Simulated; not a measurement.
NiSi: energy along a strain

NiSi, Pnma, a = 5.088 Å, b = 3.358 Å, c = 5.528 Å. The program: PBEsol, PAW, 420 eV, Γ-centred 8×12×8 mesh on 8 atoms, Gaussian smearing 0.15 eV; no spin polarisation. Cell vectors (Å): 5.088 0.000 0.000; 0.000 3.358 0.000; 0.000 0.000 5.528. The cell is strained by x per cent times the pattern (0 1 0 0 0 0) in the order xx yy zz yz xz xy (engineering shears), with fractional coordinates held. y is the free energy over the start, V0 = 11.805 Å³/atom.

| x (%) | y (meV/atom) |
| --- | --- |
| -2.00 | ? |
| -1.50 | 2.60 |
| -1.00 | 1.18 |
| -0.50 | 0.32 |
| 0.00 | 0.00 |
| 0.50 | 0.22 |
| 1.00 | 0.98 |
| 1.50 | 2.24 |
| 1.75 | 3.07 |
| 2.00 | 4.01 |

Question: Fit y = c1 x + c2 x² + c3 x³ to the other rows, get the stiffness along the pattern, and predict the missing energy.

Answer: Least squares on the rows shown. y = −0.08678 x + 1.076 x² − 0.01480 x³. The clamped-ion stiffness p·C·p = 2 × 10.76 eV × 160.2 / 11.805 Å³ = 292 GPa, which is C22 in these axes; c1 is there for the stress left in the start, which by itself gives a slope of -0.09 meV/atom per %. At x = -2.00 the fit asked for gives 4.60 meV/atom. The run gave 4.59 meV/atom, so the fit is 0.01 meV/atom too high, a small miss on the scale of the series.

Cost: 10 runs of about 10 core-minutes in all, on Intel Xeon Platinum 8259CL (Skylake/Cascade Lake) (shared hosts).